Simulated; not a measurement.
## All-electron card of CaAlSiH

```
CELL_PARAMETERS angstrom
4.14328 0.00000 0.00000
-2.07164 3.58819 0.00000
0.00000 0.00000 4.69823
ATOMIC_POSITIONS crystal
Ca 0.00000 0.00000 0.99992
Al 0.66667 0.33333 0.45711
Si 0.33333 0.66667 0.56589
H 0.66667 0.33333 0.08378
```

Atoms are numbered in the order listed.

The cell is the one relaxed in the Materials Project (mp-568177), not relaxed further here; entries there can be hypothetical.

All numbers are computed: DFT, r2SCAN, all-electron LAPW, scalar-relativistic; DFT, r2SCAN, PAW with the program's default frozen-core files, scalar-relativistic.

For LAPW: a Γ-centred 8×8×6 k mesh, Fermi–Dirac smearing of 0.02 eV, basis error target 1 meV/atom, no spin polarisation. PAW takes a cutoff of 500 eV at this cell (files made with PBE, cores remade for this functional). The runs share mesh, smearing and spin set-up. Values come from LAPW unless marked.

```
Pressure at this cell                                                                                                  : -0.56 GPa
Band gap                                                                                                               : 0.60 eV, indirect from A (0, 0, 0.5) to M (0.5, 0, 0)
Stress xx, yy, zz (compression positive)                                                                               : -0.76, -0.76, -0.17 GPa
Largest force                                                                                                          : 0.143 eV/Å on H4
Smallest direct gap on the path                                                                                        : 1.45 eV
Löwdin charges (with 0.28 e of the cell spilling out of the atomic basis, so their sizes and signs hang on that basis) : Ca1 1.75, Al2 -0.20, Si3 -0.92, H4 -0.35 e
Bader charges (from the PAW run)                                                                                       : Ca1 +1.44, Al2 +1.88, Si3 -2.47, H4 -0.85 e
Volume per atom                                                                                                        : 17.46 Å³
```

Time and hardware: of two timed runs behind this (inputs of 4 atoms), the shorter needed 45 s of wall time and the longer 47 s, on one thread (processor not recorded). The program was a development build.
